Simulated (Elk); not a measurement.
# PbS (Galena): equation of state with LDA

The system is PbS (Galena).

```
Pb S
1.0
     0.00000    2.96575    2.96575
     2.96575    0.00000    2.96575
     2.96575    2.96575    0.00000
Pb S
1 1
Direct
  0.00000 0.00000 0.00000
  0.50000 0.50000 0.50000
```

| Quantity | Value |
| --- | --- |
| Program | Elk 11.2.3 (patched build) |
| Task | equation of state |
| Functional | LDA |
| Potentials or basis | APW+lo converged |
| rgkmax | 10 |
| k mesh | 8 × 8 × 8 |
| Occupations | fermi-dirac, width 0.05 eV |
| Spin | no spin polarisation |
| Local orbitals added to the species files | ["S d"] |
| Muffin-tin radii | Pb 2.8, S 2.2 bohr |
| gmaxvr | 20 |
| lmaxapw | 10 |
| lmaxo | 8 |
| nrmtscf | 1.5 |
| nxlo | 2 |
| lorbcnd | yes |
| nempty | 8 |
| epspot | 1e-06 |
| epsengy | 1e-05 |
| maxscl | 120 |
| tforce | yes |

* Equilibrium volume: 24.97 Å³/atom
* Bulk modulus: 64 GPa
* Pressure derivative of the bulk modulus: 4.0

Energy against volume, from the lowest point:
```tsv
volume (Å³/atom)	energy (meV/atom)
24.521	1.61
25.042	0.00
25.564	2.64
26.086	9.13
26.607	19.09
27.129	32.18
27.651	48.06
```

All runs of the series together: 2.4 min on 4 threads of Arm Neoverse V2, with other jobs on the host.

Spin-orbit coupling is left out, which matters for the levels of Pb. Zero-point motion and thermal expansion aren't in these numbers.
